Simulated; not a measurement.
A crystal relaxed with r2SCAN has space group Pnma (No. 62) and a = 5.929 Å, b = 7.660 Å, c = 5.046 Å.

```csv
atom,site,x,y,z
Xx,4b,0.0000,0.5000,0.5000
Se,4c,0.9729,0.7500,0.0160
O,8d,0.1878,0.4223,0.8679
O,4c,0.0743,0.2500,0.3203
```

With r2SCAN the valence top lies at Y–Γ (0.02 of the way from Y) and the conduction bottom at Γ–X (0.50 of the way from Γ), 4.19 eV higher; the smallest vertical gap, at Γ–X (0.40 of the way from Γ), is 4.39 eV. A second conduction valley, at T, lies only 29 meV higher, so their order isn't settled. With HSE06 the valence top lies at Y–Γ (0.02 of the way from Y) and the conduction bottom at Γ–X (0.50 of the way from Γ), 5.17 eV higher; the smallest vertical gap, at Γ–X (0.40 of the way from Γ), is 5.38 eV. A second conduction valley, at T, lies only 25 meV higher, so their order isn't settled. The PBE gap is indirect, 3.68 eV (Y to Γ–X (0.50 of the way from Γ)), below the direct gap of 3.88 eV at Γ–X (0.40 of the way from Γ). Meshes: r2SCAN 4×4×6, HSE06 4×2×4, PBE 4×4×6. r2SCAN's ε∞ is 3.8, 4.4 and 4.3 along x, y and z.

Task: Which element is Xx?
A. Cd
B. Hg
C. Zn
D. Mg

Result: C. Xx is Zn: a 20-atom cell of ZnSeO₃ (Pnma) from a materials database. Around Zn lie 6 O at 2.06–2.24 Å; around Se lie 3 O at 1.72–1.73 Å; around O lie 1 Se at 1.73 Å and 2 Zn at 2.06–2.24 Å; around O lie 1 Se at 1.72 Å and 2 Zn at 2.16 Å.

Calculated for a static, non-magnetic cell.

The runs are scalar-relativistic, without spin-orbit coupling.

Where an edge lies off the special points, it is a point of the mesh or the k point where a search put PBE's edge or least direct gap, reused for the other functionals, whose own edges may lie a little apart.

The meshes of the hybrids are coarse, so their gaps aren't converged to the digits shown.

For a response run the program warns that the ground state's bands aren't all converged, so ε∞ carries an extra error.

Cost: 7 timed runs behind this (inputs of 20 atoms) needed 14 s to 3.1 min of wall time each (median 42 s), on one NVIDIA H100 GPU, with 2 threads of AMD EPYC 7R13 (Zen 3). Among them: r2SCAN single point, 14 s; PBE band structure, 20 s; PBE relaxation, 38 s; r2SCAN relaxation, 42 s; HSE06 single point, 3.1 min. Each time covers all that its run computed. The hosts were shared with other jobs. The program was a development build.
